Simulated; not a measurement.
## From the elastic tensor of TiOs at 25 GPa (stress–strain coefficients) to moduli and sound speeds

Theory: DFT PBEsol, scalar-relativistic, plane waves, PAW. Settings: 420 eV plane-wave cutoff, Γ-centred 14×14×14 mesh, Fermi-Dirac smearing of 0.15 eV. No spin polarisation.

The structure is cubic, space group Pm-3m (No. 221). Conventional cell: a = 2.982 Å, b = 2.982 Å, c = 2.982 Å, α = 90.00°, β = 90.00°, γ = 90.00°. Ti (site symmetry m-3m) has 8 Os at 2.58 Å as nearest neighbours. Os (site symmetry m-3m) has 8 Ti at 2.58 Å as nearest neighbours.

In a metal, frequencies and elastic constants depend on the k mesh and the smearing, soft modes and shear constants most. Spin–orbit coupling is left out, which can shift energies with elements as heavy as these. Other phases may be more stable at this pressure.

Relaxed-ion constants (GPa, on the Cartesian axes of the calculation):
```
634.6 234.1 234.1   0.0   0.0   0.0
234.1 634.6 234.1   0.0   0.0   0.0
234.1 234.1 634.6   0.0   0.0   0.0
  0.0   0.0   0.0 161.2   0.0   0.0
  0.0   0.0   0.0   0.0 161.2   0.0
  0.0   0.0   0.0   0.0   0.0 161.2
```

Density 14.911 g/cm³; 2 atoms in 26.52 Å³.

The values that follow are for a polycrystal of randomly turned grains, by Hill's mean where one number stands.

```json
{
 "Bulk modulus, Voigt / Reuss / Hill": "367.6 / 367.6 / 367.6 GPa",
 "Shear modulus, Voigt / Reuss / Hill": "176.8 / 174.8 / 175.8 GPa",
 "Young's modulus": "455 GPa",
 "Poisson ratio": "0.294",
 "Pugh ratio B/G": "2.09",
 "Universal anisotropy index": "0.06",
 "Longitudinal and transverse sound speeds": "6354 and 3434 m/s",
 "Debye temperature from the mean sound speed": "482 K"
}
```

Cost: 1 run of about 0.62 core-minutes, on Intel Xeon 6975P-C (Granite Rapids) (shared hosts).